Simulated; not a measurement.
I need a single point of YIn₃, space group Pm-3m. Use the DFT code, driven from Python. Use: PBE, PAW, the default cutoff (420 eV here), 5×5×5 k-points, cold smearing of 0.1 eV.

```
Y In
1.0
     4.60000    0.00000    0.00000
     0.00000    4.60000    0.00000
     0.00000    0.00000    4.60000
Y In
1 3
Cartesian
  0.0000 0.0000 0.0000
  0.0000 2.3000 2.3000
  2.3000 0.0000 2.3000
  2.3000 2.3000 0.0000
```

`scf.py`:
```python
# -*- coding: utf-8 -*-
"""Ground state of YIn3 at the given structure."""

import warnings

import dft as az

warnings.simplefilter("ignore", az.DeckWarning)

system = (
    az.Lattice.from_parameters(4.6, 4.6, 4.6, alpha=90.0, beta=90.0, gamma=90.0)
    .atom("Y", [0.0, 0.0, 0.0])
    .atom("In", [0.0, 0.5, 0.5])
    .atom("In", [0.5, 0.0, 0.5])
    .atom("In", [0.5, 0.5, 0.0])
)

# functional, basis and sampling
model = (
    system.calculation()
    .functional("pbe")
    .kpoints(5, 5, 5)
    .occupations(az.OccupationsMethod.COLD, width=0.1)
    .pseudopotentials("paw")
    .compute(band_table=True, bader_charges=True)
)
outcome = model.run(threads=1)
report = outcome.report

print(f"free energy      {report['free_energy_ev']:.5f} eV")
print(f"per atom         {report['free_energy_ev'] / len(outcome.lattice.sites):.5f} eV")
print(f"SCF iterations   {report['n_iterations']}  (converged: {report['converged']})")

gap = None if "band_edges_ev" not in report else report["band_edges_ev"][1] - report["band_edges_ev"][0]
print("gap on the k mesh:", "none reported" if gap is None else f"{gap:.3f} eV")

print("energy terms (eV)")
for term, value in report["components"].items():
    if abs(value) > 1e-9:
        print(f"  {term:26s} {value:16.5f}")

charges = outcome.bader_charges()
for atom in charges.atoms:
    print(f"Bader charge {atom.symbol:2s} {atom.partial_charge_e:+.3f} e")

print(model.to_yaml())

print("doubts on the final state:", report["published_state_doubts"] or "none")
print("warnings:", sorted({n["data"]["kind"] for n in outcome.notices if n["data"].get("severity") in ("warning", "doubt")}) or "none")
```

`python scf.py` gives:
```text
free energy      -20643.92041 eV
per atom         -5160.98010 eV
SCF iterations   6  (converged: True)
gap on the k mesh: none reported
energy terms (eV)
  e_band                           -109.24669
  e_kinetic                        1035.85395
  e_local                         -3612.50862
  e_nonlocal                       1148.18157
  e_hartree                        1389.09209
  e_xc                             -822.55956
  e_vxc                            -501.36027
  e_paw                          -15286.31969
  e_vpaw                           -957.59585
  e_augmentation_tail                 0.00008
  e_ewald                         -4495.66812
  e_smearing                          0.00788
Bader charge Y  +1.324 e
Bader charge In -0.441 e
Bader charge In -0.441 e
Bader charge In -0.441 e
crystal:
  lattice:
    a: 4.6
    b: 4.6
    c: 4.6
    alpha: 90.0
    beta: 90.0
    gamma: 90.0
  atoms:
    - { symbol: "Y", position: [0.0, 0.0, 0.0] }
    - { symbol: In, position: [0.0, 0.5, 0.5] }
    - { symbol: In, position: [0.5, 0.0, 0.5] }
    - { symbol: In, position: [0.5, 0.5, 0.0] }
kpoints:
  mp_grid:
    grid: [5, 5, 5]
hamiltonian:
  xc: pbe
  pseudopotentials:
    kind: paw
scf:
  occupations:
    method: cold
    width: 0.1
output:
  bader: true
  eigenvalues: true

doubts on the final state: none
warnings: none
```

What to keep in mind:
- Absolute energies stand on the zero of these potentials, so only differences at equal settings mean something.
- The energy terms are those on the plane-wave grid, with the one-centre PAW part apart; e_band, e_vxc and e_vpaw aren't summands of the total.
- For a metal this k-point mesh is coarse: on a finer one energies can move by several to tens of meV an atom and pressures by half a GPa or more, differences at one mesh by less.
- The structure is a deposited one; some such entries were measured under pressure or heat, so a shift against it needn't be the functional's error alone.
- Levels are Kohn-Sham eigenvalues on this mesh, without spin-orbit coupling.

(A comment or docstring line of the script was reworded after the run, the code is as it ran; lines on the test bed's own set-up are left out of the output.)

Time and hardware: 3 timed runs behind this (inputs of 4 atoms) took 15 to 16 s of wall time each, on one thread (processor not recorded). The program was a development build.
